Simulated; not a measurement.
Computed with an electronic-structure code (plane waves, PAW, 420 eV cutoff): PBE, scalar-relativistic, no spin polarisation, Γ-centred 10×10×10 mesh, 0.05 eV Gaussian smearing. The datasets are the program's generated set soft_2.

The calculation on XRhSi3, where X is one element, gave:

```json
{"Space group": "I4mm (No. 107)", "Conventional cell": "a = 4.286 Å, b = 4.286 Å, c = 9.876 Å, α = 90.00°, β = 90.00°, γ = 90.00°", "Volume": "18.14 Å³/atom", "Band gap": "zero (metallic)", "Density of states at the Fermi level": "0.40 states/(eV·atom)", "Bader charges": "X 1.46; Rh -1.32; Si -0.36, 0.11 e", "f electrons (orthogonalised atomic orbitals)": "X 0.26", "Formation energy from the elements (0 K, uncorrected)": "-0.84 eV/atom", "Bulk modulus (Birch–Murnaghan)": "115 GPa", "Pressure derivative B0′": "4.6"}
```

Sites: X on 2a, Rh on 2a, Si on 2a, Si on 4b.

Task: Which element is X?
A. La
B. Pr
C. Cs
D. Ce

Result: A. X is La, so the compound is LaRhSi3.

The chain of runs began from a structure of the Materials Project database, expanded in volume; all values here are this work's own. Such entries can be computed or ordered models and not known phases.

Scalar-relativistic only: spin–orbit splittings of the heavy atoms' levels are missing.

Wall-clock times with 5 atoms in the input, where recorded: PBE fixed-volume relaxation (7 runs), 32 to 41 s each; PBE single point, 50 s. They ran on 4 threads of Arm Neoverse V2. This isn't a like-for-like benchmark. The hosts were shared, so the times are rough. The program was a development build.
